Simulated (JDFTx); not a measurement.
# CdCl2 (R-3m) in JDFTx: reference runs

How does CdCl2 come out in PBEsol? The cell is run as given.

Everything below comes from runs of JDFTx 1.7.0 (patched build). Logs are shortened: lines on timing, memory, paths and dates and some standing lists are left out, and cuts for length are marked. The log counts tension as positive stress, the text compression.

### 1 The crystal as given

The structure is trigonal, space group R-3m (No. 166). The conventional cell has a = 3.850 Å, b = 3.850 Å, c = 17.460 Å, α = 90.00°, β = 90.00°, γ = 120.00°. Cd (site symmetry -3m) is surrounded by 6 Cl at 2.66 Å. Cl (site symmetry 3m) is surrounded by 3 Cd at 2.66 Å.

### 2 Single point, PBEsol

CdCl2.in reads:

```
lattice \
    3.6377227899    -3.6377227899     0.0000000000 \
    2.1002402320     2.1002402320    -4.2004804640 \
   10.9982060453    10.9982060453    10.9982060453
coords-type Lattice
ion Cd     0.0000000000     0.0000000000     0.0000000000 1
ion Cl     0.7500000000     0.7500000000     0.7500000000 1
ion Cl     0.2500000000     0.2500000000     0.2500000000 1

ion-species pseudo/Cd.upf
ion-species pseudo/Cl.upf
elec-cutoff 51 408
elec-ex-corr gga-PBEsol
kpoint-folding 8 8 8
elec-smearing Fermi 0.0018374661
elec-n-bands 24
electronic-SCF nIterations 100 energyDiffThreshold 1e-09
electronic-minimize nIterations 30 energyDiffThreshold 1e-7
converge-empty-states yes
forces-output-coords Cartesian

dump-name run.$VAR
dump End Ecomponents EigStats BandEigs Kpoints Forces Stress ElecDensity Dtot KEdensity
```

Potentials or basis: PseudoDojo-SR-PBEsol-0.4.1-standard with smoothed tails.

Launch:

```sh
$ jdftx -c 1 -i CdCl2.in -o CdCl2.out
```

Log:

```text
*************** JDFTx 1.7.0 (patched build) ***************

Input parsed successfully to the following command list (including defaults):
[... the input with its defaults ...]

---------- Setting up symmetries ----------

Non-trivial transmission matrix:
[   1   0   0  ]
[  -1   1   0  ]
[   0  -1   1  ]
with reduced lattice vectors:
[      7.275446     -3.637723      0.000000  ]
[      0.000000      6.300721     -4.200480  ]
[      0.000000      0.000000     10.998206  ]

Found 12 point-group symmetries of the bravais lattice
Found 12 space-group symmetries with basis
Applied RMS atom displacement 0 bohrs to make symmetries exact.

---------- Initializing the Grid ----------
R =
[      3.63772     -3.63772            0  ]
[      2.10024      2.10024     -4.20048  ]
[      10.9982      10.9982      10.9982  ]
unit cell volume = 504.164
G =
[   0.863615   0.498608   0.190431  ]
[  -0.863615   0.498608   0.190431  ]
[ -1.96986e-18  -0.997217   0.190431  ]
Minimum fftbox size, Smin = [  108  108  108  ]
Chosen fftbox size, S = [  108  108  108  ]

---------- Initializing tighter grid for wavefunction operations ----------
R =
[      3.63772     -3.63772            0  ]
[      2.10024      2.10024     -4.20048  ]
[      10.9982      10.9982      10.9982  ]
unit cell volume = 504.164
G =
[   0.863615   0.498608   0.190431  ]
[  -0.863615   0.498608   0.190431  ]
[ -1.96986e-18  -0.997217   0.190431  ]
Minimum fftbox size, Smin = [  76  76  76  ]
Chosen fftbox size, S = [  80  80  80  ]

---------- Exchange Correlation functional ----------
Initalized PBEsol GGA exchange.
Initalized PBEsol GGA correlation.

---------- Setting up pseudopotentials ----------
Width of ionic core gaussian charges (only for fluid interactions / plotting) set to 0

Reading pseudopotential file 'pseudo/Cd.upf':
  'Cd' pseudopotential, 'PBESOL' functional
  Generated using ONCVPSP code by D. R. Hamann
  20 valence electrons, 4 orbitals, 6 projectors, 1001 radial grid points, with lMax = 2
    4S    l: 0   occupation:  2.0   eigenvalue: -3.888393
    4P    l: 1   occupation:  6.0   eigenvalue: -2.458287
    4D    l: 2   occupation: 10.0   eigenvalue: -0.431057
    5S    l: 0   occupation:  2.0   eigenvalue: -0.209481
  Core radius for overlap checks: 1.32 bohrs.

Reading pseudopotential file 'pseudo/Cl.upf':
  'Cl' pseudopotential, 'PBESOL' functional
  Generated using ONCVPSP code by D. R. Hamann
  7 valence electrons, 2 orbitals, 6 projectors, 1001 radial grid points, with lMax = 2
    3S    l: 0   occupation:  2.0   eigenvalue: -0.757712
    3P    l: 1   occupation:  5.0   eigenvalue: -0.314633
  Core radius for overlap checks: 1.71 bohrs.

Initialized 2 species with 3 total atoms.

Folded 1 k-points by 8x8x8 to 512 k-points.

---------- Setting up k-points, bands, fillings ----------
Reduced to 65 k-points under symmetry.
Computing the number of bands and number of electrons
Calculating initial fillings.
nElectrons:  34.000000   nBands: 24   nStates: 65

----- Setting up reduced wavefunction bases (one per k-point) -----
average nbasis = 8770.596 , ideal nbasis = 8770.431

---------- Setting up ewald sum ----------
Optimum gaussian width for ewald sums = 2.835571 bohr.
Real space sum over 2197 unit cells with max indices [  6  6  6  ]
Reciprocal space sum over 4913 terms with max indices [  8  8  8  ]

---------- Allocating electronic variables ----------
Initializing wave functions:  linear combination of atomic orbitals
Note: number of bands (24) exceeds available atomic orbitals (18)
Cd pseudo-atom occupations:   s ( 2 2 )  p ( 6 )  d ( 10 )
Cl pseudo-atom occupations:   s ( 2 )  p ( 5 )
	FillingsUpdate:  mu: +0.240492473  nElectrons: 34.000000
LCAOMinimize: Iter:   0  F: -197.9723172015746400  |grad|_K:  1.978e-03  alpha:  1.000e+00
	FillingsUpdate:  mu: +0.220451530  nElectrons: 34.000000
LCAOMinimize: Iter:   1  F: -198.0193703198255832  |grad|_K:  5.124e-05  alpha:  5.788e-01  linmin: -1.844e-01  cgtest:  5.030e-01
LCAOMinimize: Encountered beta<0, resetting CG.
[... 5 lines of inner loops ...]
LCAOMinimize: Iter:   4  F: -198.0194085673177824  |grad|_K:  7.322e-08  alpha:  8.716e-01  linmin: -6.192e-04  cgtest:  4.424e-03
	FillingsUpdate:  mu: +0.220215753  nElectrons: 34.000000
LCAOMinimize: Iter:   5  F: -198.0194085673945494  |grad|_K:  1.649e-08  alpha:  7.564e-01  linmin:  6.038e-03  cgtest: -2.583e-02
LCAOMinimize: Converged (|Delta F|<1.000000e-06 for 2 iters).

-------- Electronic minimization -----------
Will mix electronic density at each iteration.
	FillingsUpdate:  mu: +0.220215753  nElectrons: 34.000000
	FillingsUpdate:  mu: +0.213305404  nElectrons: 34.000000
SCF: Cycle:  0   F: -198.043119661673359   dF: -2.371e-02   |Residual|: 1.460e-01   |deigs|: 1.449e-01
	FillingsUpdate:  mu: +0.205964861  nElectrons: 34.000000
SCF: Cycle:  1   F: -198.110683589079940   dF: -6.756e-02   |Residual|: 4.120e-02   |deigs|: 2.423e-02
	FillingsUpdate:  mu: +0.208989592  nElectrons: 34.000000
SCF: Cycle:  2   F: -198.119660895538289   dF: -8.977e-03   |Residual|: 1.522e-02   |deigs|: 6.596e-03
	FillingsUpdate:  mu: +0.210643580  nElectrons: 34.000000
SCF: Cycle:  3   F: -198.120191400339252   dF: -5.305e-04   |Residual|: 7.189e-03   |deigs|: 1.868e-03
	FillingsUpdate:  mu: +0.212068293  nElectrons: 34.000000
SCF: Cycle:  4   F: -198.120353105799495   dF: -1.617e-04   |Residual|: 2.650e-03   |deigs|: 2.421e-03
	FillingsUpdate:  mu: +0.212547654  nElectrons: 34.000000
SCF: Cycle:  5   F: -198.120360610540615   dF: -7.505e-06   |Residual|: 1.012e-03   |deigs|: 5.485e-04
	FillingsUpdate:  mu: +0.212812798  nElectrons: 34.000000
SCF: Cycle:  6   F: -198.120363782844237   dF: -3.172e-06   |Residual|: 2.789e-04   |deigs|: 2.017e-04
	FillingsUpdate:  mu: +0.212837453  nElectrons: 34.000000
SCF: Cycle:  7   F: -198.120364590379097   dF: -8.075e-07   |Residual|: 1.434e-04   |deigs|: 3.416e-05
	FillingsUpdate:  mu: +0.212847249  nElectrons: 34.000000
SCF: Cycle:  8   F: -198.120364966470902   dF: -3.761e-07   |Residual|: 5.969e-05   |deigs|: 2.120e-05
	FillingsUpdate:  mu: +0.212844734  nElectrons: 34.000000
SCF: Cycle:  9   F: -198.120365180620752   dF: -2.141e-07   |Residual|: 1.457e-05   |deigs|: 2.115e-05
	FillingsUpdate:  mu: +0.212844176  nElectrons: 34.000000
SCF: Cycle: 10   F: -198.120365291533574   dF: -1.109e-07   |Residual|: 1.831e-05   |deigs|: 1.280e-05
	FillingsUpdate:  mu: +0.212842505  nElectrons: 34.000000
SCF: Cycle: 11   F: -198.120365357727252   dF: -6.619e-08   |Residual|: 8.291e-06   |deigs|: 9.596e-06
	FillingsUpdate:  mu: +0.212841941  nElectrons: 34.000000
SCF: Cycle: 12   F: -198.120365392074291   dF: -3.435e-08   |Residual|: 4.227e-06   |deigs|: 1.075e-05
	FillingsUpdate:  mu: +0.212842243  nElectrons: 34.000000
SCF: Cycle: 13   F: -198.120365411178852   dF: -1.910e-08   |Residual|: 6.351e-06   |deigs|: 7.046e-06
	FillingsUpdate:  mu: +0.212841872  nElectrons: 34.000000
SCF: Cycle: 14   F: -198.120365421211318   dF: -1.003e-08   |Residual|: 4.150e-06   |deigs|: 5.132e-06
	FillingsUpdate:  mu: +0.212841629  nElectrons: 34.000000
SCF: Cycle: 15   F: -198.120365426030219   dF: -4.819e-09   |Residual|: 1.439e-06   |deigs|: 5.378e-06
	FillingsUpdate:  mu: +0.212841476  nElectrons: 34.000000
SCF: Cycle: 16   F: -198.120365428812335   dF: -2.782e-09   |Residual|: 9.254e-07   |deigs|: 6.558e-06
	FillingsUpdate:  mu: +0.212841343  nElectrons: 34.000000
SCF: Cycle: 17   F: -198.120365430010111   dF: -1.198e-09   |Residual|: 6.257e-07   |deigs|: 3.567e-06
	FillingsUpdate:  mu: +0.212841481  nElectrons: 34.000000
SCF: Cycle: 18   F: -198.120365430850029   dF: -8.399e-10   |Residual|: 1.858e-06   |deigs|: 4.204e-06
	FillingsUpdate:  mu: +0.212841452  nElectrons: 34.000000
SCF: Cycle: 19   F: -198.120365431137856   dF: -2.878e-10   |Residual|: 1.657e-06   |deigs|: 2.617e-06
SCF: Converged (|Delta E|<1.000000e-09 for 2 iters).

Setting wave functions to eigenvectors of Hamiltonian
Converging empty states (this may take a while):
EmptyStates: None of the convergence criteria satisfied.
|deigs|: 3.003e-05

# Stress tensor in Cartesian coordinates [Eh/a0^3]:
[  4.95999e-05            0            0  ]
[            0  4.95999e-05            0  ]
[            0            0  3.93199e-05  ]

# Ionic positions in lattice coordinates:
ion Cd   0.000000000000000   0.000000000000000   0.000000000000000 1
ion Cl   0.750000000000000   0.750000000000000   0.750000000000000 1
ion Cl   0.250000000000000   0.250000000000000   0.250000000000000 1

# Forces in Cartesian coordinates:
force Cd  -0.000000000000000  -0.000000000000000  -0.000000000000000 1
force Cl   0.000000000000000  -0.000000000000005  -0.006107291652647 1
force Cl  -0.000000000000000   0.000000000000000   0.006107291652647 1

# Energy components:
   Eewald =     -103.2644858915094659
       EH =       79.8518506789791189
     Eloc =     -232.8007246293420280
      Enl =        8.4525384341523200
      Exc =      -32.9373664274173379
 Exc_core =        9.9235242274280093
       KE =       72.6542981765715297
-------------------------------------
     Etot =     -198.1203654311378557
       TS =        0.0000000000000003
-------------------------------------
        F =     -198.1203654311378557

IonicMinimize: Iter:   0  F: -198.120365431137856  |grad|_K:  2.879e-03
IonicMinimize: None of the convergence criteria satisfied after 0 iterations.

#--- Lowdin population analysis ---
# oxidation-state Cd +1.314
# oxidation-state Cl -0.563 -0.563

Dumping 'run.eigStats' ...
	eMin: -3.536333 at state 59 ( [ +0.375000 +0.375000 +0.375000 ] spin 0 )
	HOMO: +0.143069 at state 20 ( [ +0.000000 +0.500000 +0.500000 ] spin 0 )
	mu  : +0.212841
	LUMO: +0.263257 at state 0 ( [ +0.000000 +0.000000 +0.000000 ] spin 0 )
	eMax: +0.606922 at state 20 ( [ +0.000000 +0.500000 +0.500000 ] spin 0 )
	HOMO-LUMO gap: +0.120188
	Optical gap  : +0.127966 at state 0 ( [ +0.000000 +0.000000 +0.000000 ] spin 0 )
WARNING: the last solve of the electrons (or of bands or displaced states from it) ended unconverged.
Done!
[note: mu as printed may lie anywhere between the filled and the empty levels]
```

It took 11 min on 1 thread of AMD EPYC 9R45 (Zen 5), shared host; peak memory 0.86 GiB.

Results:

```yaml
Free_energy: -5391.1298 eV
Pressure: -1.4 GPa
Largest_force: 0.314 eV/Å
Band_gap_on_the_k_mesh: 3.27 eV, indirect (least direct gap 3.48 eV)
Loewdin_charges: Cd +1.31; Cl -0.56 e
```

Forces in eV/Å, atoms in the order of the input:
```
Cd   0.000  0.000  0.000
Cl   0.000  0.000 -0.314
Cl   0.000  0.000  0.314
```

Stress tensor (GPa, compression positive):
```
-1.46  0.00  0.00
 0.00 -1.46  0.00
 0.00  0.00 -1.16
```

Caveat: the atomic charges don't sum to the cell's charge; the empty levels aren't tightly converged; the cell's inner coordinates are idealised or old, which leaves forces on the atoms.
